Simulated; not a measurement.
## ZrPt: checking dH/dP = V

Method: DFT r2SCAN, scalar-relativistic, plane waves, PAW. Settings: 500 eV cutoff, 12×12×12 k-mesh, Gaussian smearing of 0.10 eV, no spin polarisation.

Starting point, cell and atoms relaxed:

```
CELL_PARAMETERS angstrom
3.34164 0.00000 0.00000
0.00000 3.34164 0.00000
0.00000 0.00000 3.34164
ATOMIC_POSITIONS crystal
Zr 0.50000 0.50000 0.50000
Pt 0.00000 0.00000 0.00000
```

Cell and atoms were relaxed at each target pressure within the start's symmetry (Pm-3m), at zero temperature; other phases can be more stable under pressure. H = E + PV with P the target; E is the free energy at the smearing used, whose derivative the pressure is, per atom and counted from zero pressure. The mesh named is that at zero pressure; some other pressures ran on another.

Spin–orbit coupling is left out, which can shift energies with elements as heavy as these.

```csv
P (GPa),V (Å³/atom),E − E0 (meV),H − H0 (meV)
0,18.657,0.0,0.0
3,18.353,2.8,346.4
8,17.901,18.1,912.0
15,17.352,57.3,1681.8
30,16.402,188.6,3259.7
60,15.045,564.1,6198.4
```

Thermodynamics gives dH/dP = V along a relaxed path. Integrate V over P by the trapezoid rule and compare with the computed enthalpies.

With 1 eV/Å³ = 160.22 GPa, each step adds the mean volume times ΔP / 160.22:
```tsv
P (GPa)	∫V dP (meV)	H − H0 (meV)	difference (meV)
3	346.5	346.4	0.1
8	912.2	912.0	0.2
15	1682.3	1681.8	0.5
30	3262.3	3259.7	2.6
60	6206.5	6198.4	8.1
```

V(P) curves upward, so the trapezoid rule runs high; integrating a smooth curve through the same points puts that excess at about 11.0 meV at 60 GPa, against the 8.1 meV found. What is left comes from the shape of V(P) between points this far apart, and from the mesh, the smearing and the stress tolerance.

At 60 GPa, how much of the enthalpy change is stored energy and how much is the PV term?

E rises by 564 meV/atom and PV is 60 × 15.045 / 160.22 = 5634 meV/atom, so PV makes 91 % of ΔH. So between rival structures at high pressure a small difference in volume can outweigh the difference in energy: 1 % of this volume is worth 56.3 meV/atom at this pressure.

What bulk modulus do the lowest pressures give?

From the pressures that the runs reached, -3.00 GPa (18.984 Å³) and 3.00 GPa (18.353 Å³), B = −ΔP/Δln V = 6.00 / 0.0338 = 177 GPa, a mean over that range.

Run times: 7 of the runs behind this (inputs of 2 atoms) took 25 to 50 s of wall time each (median 34 s), on one thread (processor not recorded). For example: r2SCAN cell relaxation, 39 s. The program was a development build.
